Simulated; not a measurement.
**Varying the input for ZrS**

The reference input for the program (plane-wave DFT with PAW):

```yaml
crystal:
  lattice:
    - [0.0, 2.625, 2.625]
    - [2.625, 0.0, 2.625]
    - [2.625, 2.625, 0.0]
  atoms:
    - { symbol: Zr, position: [0.0, 0.0, 0.0] }
    - { symbol: S, position: [0.5, 0.5, 0.5] }
basis:
  ecutwfc: 420
kpoints:
  mp_grid: { grid: [6, 6, 6] }
hamiltonian:
  xc: pbe
scf:
  occupations: { method: gaussian, width: 0.1 }
output:
  forces: true
  stress: true
  eigenvalues: true
```

Command:

```bash
dft run input.yaml --threads 1 --pin off --max-ram 1331MiB --backend cpu --events-out ev --progress --plain --runs-dir out
```

The run converges in 6 SCF iterations on 16 irreducible k-points: pressure -1.33 GPa, no gap.

The inputs are trials, many of them unsound on purpose. Their numbers show the effect of the settings and aren't properties of the material. Each trial's input is given as a difference from the reference's; energies are extrapolated to zero smearing where there is one, and pressure is positive in compression. Charged cells sit in a uniform background, and their pressures hang on that convention.

Trial 1:

```diff
+total_charge: 1
 basis:
-  ecutwfc: 420
+  ecutwfc: "30 Ry"
```

The run converges in 6 SCF iterations on 16 irreducible k-points: pressure 19.16 GPa (with the neutralising background of the charged cell), no gap. It warns that the cutoff lies under the recommended one, 420 eV for these potentials.

Trial 2:

```diff
-basis:
-  ecutwfc: 420
+basis: {}
 hamiltonian:
-  xc: pbe
+  xc: lda
 scf:
-  occupations: { method: gaussian, width: 0.1 }
+  occupations: { method: tetrahedron }
+  max_iter: 300
```

The run converges in 6 SCF iterations on 16 irreducible k-points: pressure -8.95 GPa, no gap. It warns that the printed bands weren't solved further after the SCF; that forces and stress under tetrahedra may miss the energy's slope.

Trial 3:

```diff
 crystal:
   atoms:
-    - { symbol: Zr, position: [0.0, 0.0, 0.0] }
+    - { symbol: Zr, position: [0.0, 0.0, 0.0], spin: 3.0 }
 kpoints:
-  mp_grid: { grid: [6, 6, 6] }
+  mp_grid: { kspacing: 1.3 }
 hamiltonian:
-  xc: pbe
+  xc: rpbe
 scf:
-  occupations: { method: gaussian, width: 0.1 }
+  occupations: { method: tetrahedron_uncorrected }
+  lower_state_search: "off"
+  convergence: { dr2_threshold: "1e-13 eV" }
 output:
+  populations: true
+magnetization:
+  spin_polarized: true
+  magnetic_field: 1
```

The run converges in 19 SCF iterations on 3 irreducible k-points: pressure 15.30 GPa, no gap, cell moment 0.00 μB (in the typed magnetic field). It warns that the printed bands weren't solved further after the SCF; that the starting moments were lost.

Trial 4:

```diff
 basis:
+  ecutrho_ratio: 4
+  precision: f64
 hamiltonian:
-  xc: pbe
+  xc: lda
 scf:
+  n_extra_bands: 5
```

The run converges in 6 SCF iterations on 16 irreducible k-points: pressure -8.76 GPa, no gap.

Trial 5:

```diff
 scf:
-  occupations: { method: gaussian, width: 0.1 }
+  occupations: { method: gaussian, width: 0.0045 }
```

The run converges in 6 SCF iterations on 16 irreducible k-points: energy 1.59 meV per atom above the reference, pressure -1.32 GPa, no gap.

Trial 6:

```diff
 crystal:
+  symmetry: { time_reversal: false }
 basis:
-  ecutwfc: 420
+  ecutwfc: "13 Ha"
+  ecutrho_ratio: 6
+  precision: f64
 kpoints:
-  mp_grid: { grid: [6, 6, 6] }
+  mp_grid: { kspacing: 1.2 }
 hamiltonian:
+  hubbard: { sites: [{ species: Zr, l: d, u_eff: 6.4 }] }
 scf:
+  n_extra_bands: 1
+magnetization:
+  spin_polarized: true
+  initial_magnetization: 5.0
+  spin_locking: { lock_magnetization: hard }
```

The program refuses the input:

```text
Error: inconsistent input (crystal.symmetry.time_reversal, crystal.symmetry.detect): time_reversal: false is refused where crystal.symmetry.detect is not typed false — with detection left on, false cannot take time reversal from the run: detection, or the section that takes its place, decides whether it is kept …
```

Next try, with these keys changed back:

```diff
 crystal:
-  symmetry: { time_reversal: false }
```

The run converges in 80 SCF iterations on 3 irreducible k-points: pressure 61.27 GPa, no gap, cell moment 5.00 μB. It warns that the cutoff lies under the recommended one, 420 eV for these potentials; that the count of filled bands differs between k-points; that an atom started with the most moment that its open shells hold, not with the one typed; that the bands leave little room for a larger moment; that the state wasn't tested for a lower one; that the SCF threshold is loose for the stress. Under a U the state reached may not be the lowest.

Wall time of the runs with 2 atoms in the input, where recorded: LDA single point (2 runs), 2.1 to 3 s each; PBE single point (3 runs), 2.4 to 3.6 s each; RPBE single point, 3.9 s; PBE+U single point, 20 s. They ran on one thread (processor not recorded). Each time covers all that its run computed. The program was a development build.
